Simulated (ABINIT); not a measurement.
# SnS2 (P6_3mc) in ABINIT: settings compared, part 2 of 2

ABINIT 10.8.3 (patched build). The steps go on from the part before.

### 3 Band structure, PBEsol

File run.abi:

```
# Datasets: ground state, then fixed potential
ndtset 2

# Pseudopotentials
pp_dirpath "./"
pseudos "Sn.GGA_PBE-JTH.xml, S.GGA_PBE-JTH.xml"

# Structure
acell 3*1.0
rprim
     6.9463438802     0.0000000000     0.0000000000
    -3.4731719400     6.0157102636     0.0000000000
     0.0000000000     0.0000000000    23.3172335576
ntypat 2
znucl 50 16
natom 6
typat 1 1 2 2 2 2
xred
     0.6666666667     0.3333333333     0.1250100700
     0.3333333333     0.6666666667     0.6250100700
     0.0000000000     0.0000000000     0.5065878100
     0.0000000000     0.0000000000     0.0065878100
     0.3333333333     0.6666666667     0.2434041200
     0.6666666667     0.3333333333     0.7434041200

# Plane-wave basis
ecut 22.0
pawecutdg 44.0
pawxcdev 0

# Exchange and correlation
ixc -116133

# Bands and occupations
occopt 3
tsmear 0.00183747

# SCF cycle
nstep 100

# Output
iomode 3
prtwf 0
prteig 0
prtebands 0
enunit 1
prtden1 1
prtvha1 1
prtvclmb1 1
prtpot1 1

# Dataset 1
kptopt1 1
ngkpt1 8 8 3
nshiftk1 1
shiftk1 0.0 0.0 0.0
nband1 32
tolvrs1 1.0e-9

# Dataset 2: bands along G-M-K-G-A-L-H-A
iscf2 -2
getden2 1
nband2 38
nbdbuf2 4
tolwfr2 1.0e-11
kptopt2 -7
ndivsm2 8
prteig2 1
kptbounds2
     0.0000000000     0.0000000000     0.0000000000
     0.5000000000     0.0000000000     0.0000000000
     0.3333333333     0.3333333333     0.0000000000
     0.0000000000     0.0000000000     0.0000000000
     0.0000000000     0.0000000000     0.5000000000
     0.5000000000     0.0000000000     0.5000000000
     0.3333333333     0.3333333333     0.5000000000
     0.0000000000     0.0000000000     0.5000000000
```

Potentials or basis: JTH PAW PBE v2.0.

Started as:

```
$ abinit run.abi > log 2>&1
```

run.abo:

```text
.Version 10.8.3 of ABINIT
 DATASET    1 : space group P6_3 m c (#186); Bravais hP (primitive hexag.)
================================================================================
 Values of the parameters that define the memory need for DATASET  1.
     intxc =       0    ionmov =       0      iscf =      17    lmnmax =      18
     lnmax =       6     mgfft =     100  mpssoang =       3    mqgrid =    6963
     natom =       6  nloc_mem =       2    nspden =       1   nspinor =       1
    nsppol =       1      nsym =      12    n1xccc =       1    ntypat =       2
    occopt =       3   xclevel =       2
       mpw =        4837          nfft =       90000          nkpt =          20
 PAW method is used; the additional fine FFT grid is defined by:
   mgfftf=       144    nfftf =    291600
================================================================================
================================================================================

 DATASET    2 : space group P6_3 m c (#186); Bravais hP (primitive hexag.)
================================================================================
 Values of the parameters that define the memory need for DATASET  2.
     intxc =       0    ionmov =       0      iscf =      -2    lmnmax =      18
     lnmax =       6     mgfft =     100  mpssoang =       3    mqgrid =    6963
     natom =       6  nloc_mem =       2    nspden =       1   nspinor =       1
    nsppol =       1      nsym =      12    n1xccc =       1    ntypat =       2
    occopt =       3   xclevel =       2
       mpw =        4855          nfft =       90000          nkpt =         179
 PAW method is used; the additional fine FFT grid is defined by:
   mgfftf=       144    nfftf =    291600
================================================================================
================================================================================

--------------------------------------------------------------------------------
------------- Echo of variables that govern the present computation ------------
--------------------------------------------------------------------------------
 -outvars: echo values of preprocessed input variables --------
            acell      1.0000000000E+00  1.0000000000E+00  1.0000000000E+00 Bohr
              amu      1.18710000E+02  3.20660000E+01
             ecut      2.20000000E+01 Hartree
           enunit           1
           getden1          0
           getden2          1
             iscf1         17
             iscf2         -2
                       outvar_i_n : Printing only first  50 k-points.
              ixc     -116133
           jdtset        1    2
                       outvar_i_n : Printing only first  50 k-points.
           kptopt1          1
           kptopt2         -7
         kptrlatt        8    0    0      0    8    0      0    0    3
          kptrlen1     5.55707510E+01
          kptrlen2     3.00000000E+01
            natom           6
            nband1         32
            nband2         38
           nbdbuf1          0
           nbdbuf2          4
           ndtset           2
           ndivsm1          0
           ndivsm2          8
            ngfft          30      30     100
          ngfftdg          45      45     144
             nkpt1         20
             nkpt2        179
[... 2673 lines left out ...]
 Integrated electronic density in atomic spheres:
 ------------------------------------------------
 Atom  Sphere_radius  Integrated_density
    1        2.51086         11.90371164
    2        2.51086         11.90371164
    3        1.90380          3.55046868
    4        1.90380          3.55046868
    5        1.90380          3.55072386
    6        1.90380          3.55072386

================================================================================

 ----iterations are completed or convergence reached----

 Mean square residual over all n,k,spin=   61.308E-13; max=  99.993E-13
 reduced coordinates (array xred) for    6 atoms
       0.666666666667      0.333333333333      0.125010070000
       0.333333333333      0.666666666667      0.625010070000
       0.000000000000      0.000000000000      0.506587810000
       0.000000000000      0.000000000000      0.006587810000
       0.333333333333      0.666666666667      0.243404120000
       0.666666666667      0.333333333333      0.743404120000

 cartesian coordinates (angstrom) at end:
    1      1.83792343901945     1.06112559224425     1.54249282966423
    2      0.00000000003528     2.12225118448851     7.71196713547109
    3      0.00000000000000     0.00000000000000     6.25076095485994
    4      0.00000000000000     0.00000000000000     0.08128664905308
    5      0.00000000003528     2.12225118448851     3.00335092853506
    6      1.83792343901945     1.06112559224425     9.17282523434192
 length scales=  1.000000000000  1.000000000000  1.000000000000 bohr
              =  0.529177210544  0.529177210544  0.529177210544 angstroms
 Eigenvalues (   eV  ) for nkpt= 179  k points:
 kpt#   1, nband= 38, wtk=  1.00000, kpt=  0.0000  0.0000  0.0000 (reduced coord)
 -17.11167  -17.11167  -17.11167  -17.11167  -17.07709  -17.07700  -17.04877  -17.04877
 -17.04877  -17.04877   -9.96359   -9.86784   -8.20798   -7.99416   -1.67155   -0.95608
   2.07306    2.99280    2.99280    3.05550    3.05550    3.39272    3.39272    3.46711
   3.46711    3.54234    5.51081    6.49525    7.17274    7.25539    8.84384    8.84384
   8.91958    8.91958   12.22532   12.62619   12.73831   12.74474
 kpt#   2, nband= 38, wtk=  1.00000, kpt=  0.0161  0.0000  0.0000 (reduced coord)
 -17.11182  -17.11182  -17.11151  -17.11151  -17.07697  -17.07688  -17.04888  -17.04888
 -17.04877  -17.04877   -9.96070   -9.86496   -8.20575   -7.99207   -1.67111   -0.95822
   2.07432    2.97022    2.98119    3.02303    3.04440    3.38152    3.39762    3.45692
   3.47255    3.54275    5.53261    6.50216    7.19143    7.27418    8.84503    8.85078
   8.91000    8.92675   12.23851   12.55881   12.72571   12.75443
 kpt#   3, nband= 38, wtk=  1.00000, kpt=  0.0323  0.0000  0.0000 (reduced coord)
 -17.11228  -17.11228  -17.11103  -17.11103  -17.07662  -17.07653  -17.04922  -17.04922
 -17.04875  -17.04875   -9.95204   -9.85635   -8.19910   -7.98580   -1.66983   -0.96470
   2.07786    2.90335    2.93369    2.94840    3.01299    3.34825    3.41043    3.42383
   3.48702    3.54377    5.59489    6.52151    7.24581    7.32879    8.84951    8.87134
[... 1043 lines left out ...]
   3.44849    3.44849    6.13962    6.13962    7.28517    7.28517    8.86500    8.86500
   8.90980    8.90980   12.25119   12.25813   12.76345   12.79628
 kpt# 178, nband= 38, wtk=  1.00000, kpt=  0.0093  0.0093  0.5000 (reduced coord)
 -17.11182  -17.11182  -17.11151  -17.11151  -17.07693  -17.07693  -17.04888  -17.04888
 -17.04876  -17.04876   -9.91508   -9.91508   -8.09802   -8.09802   -1.35152   -1.35152
   2.74585    2.74585    3.00882    3.00882    3.01052    3.01052    3.42246    3.42246
   3.43750    3.43750    6.10412    6.10412    7.23158    7.23158    8.87744    8.87744
   8.88884    8.88884   12.28707   12.29769   12.79989   12.81415
 kpt# 179, nband= 38, wtk=  1.00000, kpt=  0.0000  0.0000  0.5000 (reduced coord)
 -17.11167  -17.11167  -17.11167  -17.11167  -17.07704  -17.07704  -17.04877  -17.04877
 -17.04877  -17.04877   -9.91793   -9.91793   -8.10015   -8.10015   -1.35103   -1.35103
   2.75830    2.75830    3.02139    3.02139    3.02139    3.02139    3.43265    3.43265
   3.43265    3.43265    6.09174    6.09174    7.21317    7.21317    8.88189    8.88189
   8.88189    8.88189   12.29708   12.30737   12.80749   12.81828

== END DATASET(S) ==============================================================
================================================================================

 -outvars: echo values of variables after computation  --------
            acell      1.0000000000E+00  1.0000000000E+00  1.0000000000E+00 Bohr
           etotal1    -1.8073449686E+02
            fcart1    -1.7362812635E-29 -6.4575944185E-29  1.2200814422E-05
                      -1.9785530677E-29 -6.3177187271E-29  1.2200814422E-05
                       9.2870858278E-30 -5.7582159616E-29 -9.2255962249E-04
                       4.8050574500E-29  2.7811949968E-28 -9.2255962249E-04
                      -6.8239891517E-29  1.6621894659E-28  9.1035880807E-04
                       4.8050574500E-29 -2.5900315520E-28  9.1035880807E-04
            rprim      6.9463438802E+00  0.0000000000E+00  0.0000000000E+00
                      -3.4731719400E+00  6.0157102636E+00  0.0000000000E+00
                       0.0000000000E+00  0.0000000000E+00  2.3317233558E+01
           strten1     2.7900873717E-05  2.7900873806E-05 -4.5943258807E-06
                       0.0000000000E+00  0.0000000000E+00 -5.9083613156E-14
           xangst      1.8379234390E+00  1.0611255922E+00  1.5424928297E+00
                       3.5278023935E-11  2.1222511845E+00  7.7119671355E+00
                       1.0202524597E-16  5.8904303226E-17  6.2507609549E+00
                       1.0202524597E-16  5.8904303226E-17  8.1286649053E-02
                       3.5278023935E-11  2.1222511845E+00  3.0033509285E+00
                       1.8379234390E+00  1.0611255922E+00  9.1728252343E+00
             xred      6.6666666667E-01  3.3333333333E-01  1.2501007000E-01
                       3.3333333333E-01  6.6666666667E-01  6.2501007000E-01
                       3.7007434154E-17  1.8503717077E-17  5.0658781000E-01
                       3.7007434154E-17  1.8503717077E-17  6.5878100000E-03
                       3.3333333333E-01  6.6666666667E-01  2.4340412000E-01
                       6.6666666667E-01  3.3333333333E-01  7.4340412000E-01
 Calculation completed.
```

Run time: 19 min. Hardware: 1 thread of Arm Neoverse V1, shared host; peak memory 0.69 GiB.

What came out:

```yaml
Free_energy: -4918.0362 eV
Pressure: -0.5 GPa
Largest_force: 0.047 eV/Å
Band_gap_on_the_k_mesh: 1.32 eV, indirect (least direct gap 1.53 eV)
Band_gap_along_the_path: 1.32 eV, indirect (least direct gap 1.53 eV)
Valence_electrons_inside_the_program's_atomic_spheres: Sn 11.90; S 3.55
```

Forces in eV/Å, atoms in the order of the input:
```
Sn   0.000  0.000  0.001
Sn   0.000  0.000  0.001
S    0.000  0.000 -0.047
S    0.000  0.000 -0.047
S    0.000  0.000  0.047
S    0.000  0.000  0.047
```

Levels at the corners of the path, in eV from the valence-band top:
```
point  band 22  band 23  band 24  band 25  band 26  band 27  band 28  band 29  band 30  band 31
    Γ    -0.22    -0.22    -0.15    -0.15    -0.07     1.90     2.88     3.56     3.64     5.23
    M    -2.00    -0.72    -0.42    -0.30    -0.22     1.32     1.61     4.47     4.75     5.92
    K    -3.19    -1.04    -0.72    -0.72    -0.33     2.68     2.68     5.54     5.96     5.96
    Γ    -0.22    -0.22    -0.15    -0.15    -0.07     1.90     2.88     3.56     3.64     5.23
    A    -0.59    -0.18    -0.18    -0.18    -0.18     2.48     2.48     3.60     3.60     5.27
    L    -2.08    -0.60    -0.60    -0.32    -0.32     1.53     1.53     4.57     4.57     6.03
    H    -3.24    -0.68    -0.68    -0.68    -0.68     2.61     2.61     6.08     6.08     6.14
    A    -0.59    -0.18    -0.18    -0.18    -0.18     2.48     2.48     3.60     3.60     5.27
```

Caveat: the PAW data sets were made with another functional, which shifts forces and pressure a little; spin-orbit coupling is left out, which moves the levels of the heavy elements; this functional lacks dispersion, which binds the layers, so the pressure and a relaxed spacing across them are unreliable.

### 4 Band structure, TB-mBJ

File run.abi:

```
ndtset 2

pp_dirpath "./"
pseudos "Sn.LDA_PW-JTH.xml, S.LDA_PW-JTH.xml"

acell 3*1.0 Angstrom
rprim
     3.6758468805     0.0000000000     0.0000000000
    -1.8379234402     3.1833767789     0.0000000000
     0.0000000000     0.0000000000    12.3389486200
ntypat 2
znucl 50 16
natom 6
typat 1 1 2 2 2 2
xcart
     3.4731719405     2.0052367543     2.9148889992
    -0.0000000003     4.0104735093    14.5735057781
     0.0000000000     0.0000000000    11.8122262832
     0.0000000000     0.0000000000     0.1536095044
    -0.0000000003     4.0104735093     5.6755107149
     3.4731719405     2.0052367543    17.3341274937

ecut 707.496042 eV
pawecutdg 48.0

ixc -208012
usekden 1
pawxcdev 0

occopt 3
tsmear 0.00183747

nstep 100
diemix 0.3
optforces 0
optstress 0

iomode 3
prtwf 0
prteig 0
prtebands 0
prtden1 1
prtkden1 1

kptopt1 1
ngkpt1 5 5 2
nshiftk1 1
shiftk1 0.0 0.0 0.0
nband1 32
tolvrs1 1.0e-7

iscf2 -2
getden2 1
getkden2 1
nband2 38
nbdbuf2 4
tolwfr2 1.0e-11
kptopt2 -7
ndivsm2 5
prteig2 1
prtvol2 -3
kptbounds2
     0.0000000000     0.0000000000     0.0000000000
     0.5000000000     0.0000000000     0.0000000000
     0.3333333333     0.3333333333     0.0000000000
     0.0000000000     0.0000000000     0.0000000000
     0.0000000000     0.0000000000     0.5000000000
     0.5000000000     0.0000000000     0.5000000000
     0.3333333333     0.3333333333     0.5000000000
     0.0000000000     0.0000000000     0.5000000000
```

Potentials or basis: JTH PAW LDA v2.0.

Started as:

```
$ mpirun --bind-to none -np 4 abinit run.abi > log 2>&1
```

Run time: 7.9 min. Hardware: 4 MPI ranks of Intel Xeon 6975P-C (Granite Rapids), shared host; peak memory 1.2 GiB.

The run converged. Its results:

```
Band gap on the k mesh                                : 2.34 eV, indirect (least direct gap 2.48 eV)
Band gap along the path                               : 2.13 eV, indirect (least direct gap 2.33 eV)
Valence electrons inside the program's atomic spheres : Sn 11.78; S 3.59
```

Levels at the corners of the path, in eV from the valence-band top:
```tsv
point	band 24	band 25	band 26	band 27	band 28	band 29
Γ	-0.16	-0.16	-0.06	2.86	3.57	4.62
M	-0.37	-0.26	-0.21	2.13	2.35	5.47
K	-0.59	-0.59	-0.29	3.28	3.28	6.47
Γ	-0.16	-0.16	-0.06	2.86	3.57	4.62
A	-0.19	-0.19	-0.19	3.26	3.26	4.67
L	-0.48	-0.29	-0.29	2.27	2.27	5.56
H	-0.57	-0.57	-0.57	3.24	3.24	6.95
A	-0.19	-0.19	-0.19	3.26	3.26	4.67
```

Caveat: the constant c of TB-mBJ comes from the pseudo density here, which moves gaps by up to 0.3 eV between sets of potentials; the PAW data sets were made with another functional, which shifts forces and pressure a little; spin-orbit coupling is left out, which moves the levels of the heavy elements; the mesh misses the band edges, which the band path finds closer together.

### 5 The runs side by side

| level | potentials or basis | k mesh | cutoff (eV) | fine-grid cutoff | gap on the mesh (eV) | pressure (GPa) | largest force (eV/Å) |
| --- | --- | --- | --- | --- | --- | --- | --- |
| LDA | JTH PAW LDA v2.0 | 8 × 8 × 3 | 599 | 1197.3 eV | 1.21 | -2.2 | 0.06 |
| PBEsol | JTH PAW PBE v2.0 | 8 × 8 × 3 | 599 | 1197.3 eV | 1.32 | -0.5 | 0.05 |
| TB-mBJ | JTH PAW LDA v2.0 | 5 × 5 × 2 | 707 | 1306.15 eV | 2.34 | - | - |

Alike in all rows: task band structure; no spin polarisation; cell as given; smearing fermi-dirac 0.05 eV.

Caveats: spin-orbit coupling is left out, which moves the levels of the heavy elements; the PAW data sets were made with another functional, which shifts forces and pressure a little (some runs); this functional lacks dispersion, which binds the layers, so the pressure and a relaxed spacing across them are unreliable (some runs); the constant c of TB-mBJ comes from the pseudo density here, which moves gaps by up to 0.3 eV between sets of potentials (some runs); the mesh misses the band edges, which the band path finds closer together (some runs).

Absolute energies hang on the potentials; compare differences alone.
